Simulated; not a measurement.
A run of the program is set up as follows.

Contents of input.yaml:

```yaml
crystal:
  lattice:
    - [2.98806613, 0.0, 0.0]
    - [0.0, 2.98806613, 0.0]
    - [0.0, 0.0, 2.98806613]
  atoms:
    - { symbol: Ni, position: [0.0, 0.0, 0.0], spin: 1.0 }
    - { symbol: Ti, position: [0.5, 0.5, 0.5], spin: 1.0 }
hamiltonian:
  xc: blyp
  pseudopotentials: { kind: paw }
magnetization:
  spin_polarized: true
kpoints:
  mp_grid: { grid: [9, 9, 9] }
scf:
  occupations: { method: fermi_dirac, width: 0.05 }
output:
  forces: true
  stress: true
relax:
  f_tol: 0.01
  max_steps: 40
  cell: { stress_tol: 0.05 }
```

Potentials or basis: built-in PAW.

Command:

```console
$ dft run input.yaml --threads 2 --pin off --max-ram 5632MiB --backend cpu --events-out ev --progress --plain --runs-dir out
```

(1) Estimate the relaxed volume.

(2) Estimate the relaxed cell.

## Answers

(1) 14.12 Å³/atom.

(2) a = 3.045 Å, b = 3.045 Å, c = 3.045 Å, α = 90.00°, β = 90.00°, γ = 90.00°.

Caveat: the PAW data sets come from PBE, with cores solved anew for the run's functional, which leaves a small shift of forces and pressure; the starting moments weren't kept.

Time and hardware: the BLYP cell relaxation behind this (2 atoms in its input) took 8.5 s on 2 threads of Intel Xeon Platinum 8488C (Sapphire Rapids), with a peak memory of 0.42 GiB. The host was shared with other jobs. The program was a development build.
